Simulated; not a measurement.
Question: Write an input for a full relaxation of cell and atoms of BaSn2 with PBE (scalar-relativistic), a cutoff of 420 eV (density cutoff 4 times that), a Γ-centred 8×8×6 mesh and Gaussian smearing of 0.05 eV, without spin polarisation. Stop at forces under 0.01 eV/Å and stress under 0.04 GPa, or after 60 steps. Forces, stress and eigenvalues are wanted. The structure:
```
Ba Sn
1.0
     4.6674551855    0.0000000000    0.0000000000
    -2.3337275928    4.0421347617    0.0000000000
     0.0000000000    0.0000000000    5.5644253845
Ba Sn
1 2
Direct
  0.0000000000 0.0000000000 0.5000000000
  0.6666666667 0.3333333333 0.8969400000
  0.3333333333 0.6666666667 0.1030600000
```

Answer: 
```yaml
crystal:
  lattice:
    - [4.6674551855, 0.0, 0.0]
    - [-2.3337275928, 4.0421347617, 0.0]
    - [0.0, 0.0, 5.5644253845]
  atoms:
    - { symbol: Ba, position: [0.0, 0.0, 0.5] }
    - { symbol: Sn, position: [0.6666666667, 0.3333333333, 0.89694] }
    - { symbol: Sn, position: [0.3333333333, 0.6666666667, 0.10306] }
basis:
  ecutwfc: 420
  ecutrho_ratio: 4
kpoints:
  mp_grid: { grid: [8, 8, 6] }
hamiltonian:
  xc: pbe
scf:
  occupations: { method: gaussian, width: 0.05 }
output:
  forces: true
  stress: true
  eigenvalues: true
relax:
  f_tol: 0.01
  max_steps: 60
  cell: { stress_tol: 0.04 }
```

Launched as:
```sh
dft run input.yaml --threads 2 --pin off --max-ram 2662MiB --backend cpu --events-out ev --progress --plain --runs-dir out
```

Run as written, it has 38 valence electrons, 2089 plane waves at Γ (in the final cell), 12 symmetry operations and 50 irreducible k-points; it took 21 SCF iterations in all. Run time: 16 s on 2 threads of Arm Neoverse V2, on a shared host, peak memory 0.44 GiB.

The chain of runs began from a measured cell (COD), expanded in volume.
